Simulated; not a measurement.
Computed with DFT PBE, scalar-relativistic, plane waves, PAW. Settings: cutoff 420 eV, Γ-centred meshes spaced at most about 0.3 Å⁻¹ (2π included), Gaussian smearing. No spin polarisation.

All energies are static (0 K, no zero-point motion).

Two forms of SnSe were relaxed alike.

A.

Space group Pnma (No. 62). a = 11.785 Å, b = 4.205 Å, c = 4.567 Å, α = 90.00°, β = 90.00°, γ = 90.00°
```
atom  site  symmetry       x       y       z
  Sn    4c       .m.  0.6212  0.7500  0.3836
  Se    4c       .m.  0.1452  0.2500  0.5239
```

B.

Space group I4/mcm (No. 140). a = 10.866 Å, b = 10.866 Å, c = 6.121 Å, α = 90.00°, β = 90.00°, γ = 90.00°
| atom | site | symmetry | x | y | z |
| --- | --- | --- | --- | --- | --- |
| Sn | 8h | m.2m | 0.8760 | 0.3760 | 0.0000 |
| Se | 8h | m.2m | 0.1313 | 0.3687 | 0.0000 |

Question: Which is lower in energy, and by how much?

Answer: A is lower, by 87 meV/atom. A has the GeS type, space group Pnma (No. 62), 28.3 Å³/atom and a gap of 0.67 eV on its mesh; B has space group I4/mcm (No. 140), 45.2 Å³/atom and a gap of 1.17 eV. Counting Se atoms around Sn (those within 1.25 times the shortest such distance or 1.15 times the sum of covalent radii; a plus sign parts nearer from farther groups), A has Sn 3+3 and B has Sn 2+2. In A, Sn has 3 Se at 2.79–2.82 Å and 3 Se at 3.44–3.54 Å; Se has 3 Sn at 2.79–2.82 Å. In B, Sn has 2 Se at 2.78 Å and 2 Se at 3.06 Å; Se is surrounded by 2 Sn at 2.78 Å and 2 Sn at 3.06 Å. Origin: A, reached from a Materials Project cell; B, invented. Shaken at random and relaxed again, B falls into a cell with space group P1 (No. 1), 39 meV/atom lower, so it is a saddle point or a shallow minimum.

Weakly bound directions are ill-defined at this level, which has no dispersion term (Pnma, I4/mcm), and this can change margins and order among such cells. Kohn–Sham gaps at this level usually fall short of measured ones. Cells without such a test can be saddle points.
